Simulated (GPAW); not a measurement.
The system is LiCl.

```
Cl Li
1.0
     0.00000    2.56477    2.56477
     2.56477    0.00000    2.56477
     2.56477    2.56477    0.00000
Cl Li
1 1
Cartesian
  2.5648 2.5648 2.5648
  0.0000 0.0000 0.0000
```

| Item | Value |
| --- | --- |
| Program | GPAW 26.7.0 |
| Task | relaxation of cell and atoms |
| Functional | PBEsol |
| Dispersion | D3 |
| Potentials or basis | PAW data sets generated in the run's folder for this functional |
| Cutoff | 800 eV |
| Basis | pw |
| k mesh | 9 × 9 × 9 |
| Occupations | fermi-dirac, width 0.05 eV |
| Spin | no spin polarisation |

At the start: pressure -2.2 GPa; volume 16.87 Å³/atom.

Problem. How do energy, volume and symmetry change on relaxing?

Solution. Over 3 steps the energy falls by 7.6 meV/atom and the volume is 15.70 Å³/atom (-7.0 %); space group Fm-3m (No. 225, to 0.05 Å).

Step by step:
```
step  energy change (eV)  largest force (eV/Å)  pressure (GPa)  volume (Å³)
   1              0.0000                0.0000           -2.17        33.74
   2             -0.0021                0.0000           -2.04        33.58
   3             -0.0152                0.0000            0.20        31.39
```

Final structure:
```
CELL_PARAMETERS angstrom
0.00000 2.50385 2.50385
2.50385 0.00000 2.50385
2.50385 2.50385 0.00000
ATOMIC_POSITIONS crystal
Cl 0.50000 0.50000 0.50000
Li 0.00000 0.00000 0.00000
```

Caveat: the real-space grid changes only in steps as the cell moves.

Cost: the PBEsol+D3 cell relaxation behind this (2 atoms in its input) took 19 s of wall time on one thread of Intel Xeon 6975P-C (Granite Rapids). The host was shared, so the time is rough.
